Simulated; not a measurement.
## Calculated O-17 NMR of the central transition for Ba3TiZnWO9

Cell: a computed structure from the Materials Project (it need not be an observed phase), taken as it stands.

Space group P6_3mc (No. 186); a = 5.8817, c = 14.4480 Å, γ = 120.00°.

```csv
site,Wyckoff,site symmetry,x,y,z
Ba1,2b,3m.,0.3333,0.6667,0.0928
Ba2,2b,3m.,0.6667,0.3333,0.9030
Ba5,2a,3m.,0.0000,0.0000,0.2536
Ti,2b,3m.,0.3333,0.6667,0.8569
Zn,2a,3m.,0.0000,0.0000,0.9960
W,2b,3m.,0.6667,0.3333,0.1574
O13,6c,.m.,0.3465,0.1732,0.0864
O16,6c,.m.,0.6567,0.8283,0.9143
O25,6c,.m.,0.9666,0.4833,0.2461
```

One atom of each set is listed.

The numbers come from a DFT calculation (PBE, plane waves and PAW, scalar-relativistic, 420 eV cutoff, Γ-centred 5×5×2 k-points, Fermi–Dirac smearing 0.02 eV).

O-17 has I = 5/2 and Q = -25.58 mb (Pyykkö 2018); at 9.4 T its Larmor frequency is ν₀ = 54.3 MHz. Only the quadrupole interaction is simulated: positions count from each site's isotropic chemical shift, and J coupling is left out, as are shift anisotropy and dipolar coupling, which fast spinning averages.

(1) What does the O-17 spectrum (fast magic-angle spinning) show for each site?

Results:

(1) 

| site | first shell | C_Q (MHz) | η | P_Q (MHz) | δ_QIS (ppm) | breadth (kHz) |
| --- | --- | --- | --- | --- | --- | --- |
| O13 | 1 W at 1.93 Å, 1 Zn at 2.20 Å, angle 176°; also 4 Ba at 2.94–3.11 Å | -1.27 | 0.46 | 1.31 | -3.49 | 0.439 |
| O16 | 1 Ti at 1.84 Å, 1 Zn at 2.11 Å, angle 173°; also 4 Ba at 2.91–3.06 Å | -1.39 | 0.17 | 1.40 | -3.99 | 0.486 |
| O25 | 1 W at 1.99 Å, 1 Ti at 2.21 Å, angle 86°; also 4 Ba at 2.90–2.95 Å | 1.41 | 0.45 | 1.45 | -4.30 | 0.541 |

δ_QIS = −(ν_Q²/30ν₀²)[I(I+1) − 3/4](1 + η²/3) × 10⁶ ppm with ν_Q = 3|C_Q|/[2I(2I−1)]; it falls as 1/B₀² in ppm, and the breadth as 1/B₀ in kHz.

At O13 and O16 V_zz points along the line of its two bonds (within 11°) in each case. At O25 V_zz stands upright on the plane of its two bonds (within 1°).

The largest force is 0.7 eV/Å, so the atoms aren't at the calculated equilibrium and relaxing them would move these values. Without spin–orbit coupling the gradients at and beside W can be off by some per cent, at some sites by more.

Cost: the run behind this (30 atoms in its input) needed 1.8 min of wall time on one thread of Arm Neoverse V2. Launch command: `dft run input.yaml --threads 1 --pin off --max-ram 2560MiB --backend cpu --events-out ev --progress --plain --runs-dir out`. The host was shared, and the program was a development build.
